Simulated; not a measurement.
## LiH: the effect of functional

The system is LiH.

```
CELL_PARAMETERS angstrom
0.00000 2.02308 2.02308
2.02308 0.00000 2.02308
2.02308 2.02308 0.00000
ATOMIC_POSITIONS crystal
Li 0.00000 0.00000 0.00000
H 0.50000 0.50000 0.50000
```

The cell isn't the ideal one: volume scaled by 0.98.

Alike in all runs:

- Program: an electronic-structure code
- Task: single point
- Potentials or basis: all-electron LAPW, scalar-relativistic
- Basis error allowed: 0.001 eV/atom
- k mesh: 11 × 11 × 11
- Occupations: fermi-dirac, width 0.05 eV
- Spin: no spin polarisation

```tsv
functional	cutoff	gap on the mesh (eV)	pressure (GPa)
LDA	177 eV (chosen from the basis error)	2.84	-3.5
PBEsol	177 eV (chosen from the basis error)	?	?
r2SCAN	178 eV (chosen from the basis error)	3.84	-1.0
```

Question: What does the run with functional PBEsol give?

Answer: gap on the mesh 2.96 eV; pressure -1.7 GPa.

Caveats: an odd mesh through Γ misses points on the zone boundary, where band edges often lie.

Wall times with 2 atoms in the input: LDA single point, 1.6 s; PBEsol single point, 1.6 s; r2SCAN single point, 2.2 s. They ran on one thread of Arm Neoverse V1. This isn't a like-for-like benchmark. The hosts were shared, and the program was a development build.
